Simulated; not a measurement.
## A run on InP$_{3}$ that went wrong

The input below was meant for crystalline InP$_{3}$, with PBE, plane waves and PAW.

```yaml
crystal:
  lattice:
    - [3.7244993001, 2.1503406735, 3.295]
    - [-3.7244993001, 2.1503406735, 3.295]
    - [0.0, -4.300681347, 3.295]
  atoms:
    - { symbol: In, position: [0.2755, 0.2755, 0.2755] }
    - { symbol: In, position: [0.7245, 0.7245, 0.7245] }
    - { symbol: P, position: [0.7963, 0.2414, 0.7963] }
    - { symbol: P, position: [0.7963, 0.7963, 0.2414] }
    - { symbol: P, position: [0.2414, 0.7963, 0.7963] }
    - { symbol: P, position: [0.2037, 0.7586, 0.2037] }
    - { symbol: P, position: [0.7586, 0.2037, 0.2037] }
    - { symbol: P, position: [0.2037, 0.2037, 0.7586] }
basis:
  ecutwfc: 420
kpoints:
  mp_grid: { grid: [6, 6, 6] }
hamiltonian:
  xc: pbe
scf:
  occupations: { method: gaussian, width: 0.1 }
  n_extra_bands: 0
output:
  forces: true
  stress: true
  eigenvalues: true
```

Command:

```bash
dft run input.yaml --threads 2 --pin off --max-ram 5120MiB --backend cpu --events-out ev --progress --plain --runs-dir out
```

From the log:

```text
Error: inconsistent input (scf.n_extra_bands, scf.occupations.method): n_bands = 28 leaves no empty band above the 28 bands per channel that the deck's 56 electrons occupy, and the occupations search for the Fermi level (a smearing at a finite width, or tetrahedra): a level found among occupied bands alone can fill a metal as an insulator …
```

Problem. Name the fault and the cure.

Solution. The fault is no empty bands beside a smearing. A smearing spreads electrons over states above the Fermi level, and these must be among the bands solved. The cure is more bands.

Fix:

```diff
 scf:
-  n_extra_bands: 0
```

Result of the mended run: a pressure of 3.09 GPa, a largest force of 0.178 eV/Å.

The mended run took 26 s on 2 threads of AMD EPYC (Zen 3), on a shared host, peak memory 0.52 GiB.